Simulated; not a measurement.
**SrSi: frozen-core PAW against all-electron methods**

```
Sr Si
1.0
     2.41439   -5.65952    0.00000
     2.41439    5.65952    0.00000
     0.00000    0.00000    4.05582
Sr Si
2 2
Direct
  0.36129 0.63871 0.75000
  0.63871 0.36129 0.25000
  0.06371 0.93629 0.75000
  0.93629 0.06371 0.25000
```

Atom numbers follow the list: Sr1, Sr2, Si3, Si4.

Structure from Materials Project entry mp-2661 (possibly hypothetical), not relaxed further.

Levels of theory: DFT, r2SCAN, PAW with the program's default frozen-core files, scalar-relativistic; DFT, r2SCAN, all-electron PAW with datasets made for the crystal, scalar-relativistic; DFT, r2SCAN, all-electron LAPW, scalar-relativistic.

For PAW: a Γ-centred 8×8×8 k mesh, Fermi–Dirac smearing of 0.03 eV, cutoff 500 eV, no spin polarisation; the PAW files were made with PBE, and the program remakes their frozen cores for this functional. The crystal-made all-electron datasets (AE datasets) take a cutoff of 220 eV at this cell. LAPW targets a basis error of 1 meV/atom. The runs share mesh, smearing and spin set-up. Plane-wave (PAW) pressures include the program's estimate of the Pulay term.

Stress and pressure are positive in compression.

Levels count from the Fermi level.

```json
{"quantity": "pressure (GPa)", "PAW": "-0.07", "AE datasets": "-0.08", "LAPW": "-0.08"}
{"quantity": "force on Sr1, y (eV/Å)", "PAW": "-0.028", "AE datasets": "-0.029", "LAPW": "-0.029"}
{"quantity": "highest filled level at A0 (eV)", "PAW": "-1.774", "AE datasets": "-1.775", "LAPW": "-1.775"}
{"quantity": "lowest empty level at A0 (eV)", "PAW": "0.778", "AE datasets": "0.778", "LAPW": "0.778"}
{"quantity": "highest filled level at Σ0 (eV)", "PAW": "-1.310", "AE datasets": "-1.312", "LAPW": "-1.312"}
{"quantity": "lowest empty level at Σ0 (eV)", "PAW": "0.730", "AE datasets": "0.736", "LAPW": "0.736"}
{"quantity": "highest filled level at C0 (eV)", "PAW": "-1.310", "AE datasets": "-1.312", "LAPW": "-1.312"}
{"quantity": "lowest empty level at C0 (eV)", "PAW": "0.730", "AE datasets": "0.736", "LAPW": "0.736"}
```

PAW's pressure differs from the LAPW value by about 0.01 GPa or less. Datasets made for the crystal and LAPW share parts of one code, so their agreement isn't an independent check.

Time and hardware: 3 timed runs behind this (inputs of 4 atoms) took 52 to 79 s of wall time each, on one thread (processor not recorded). The program was a development build.
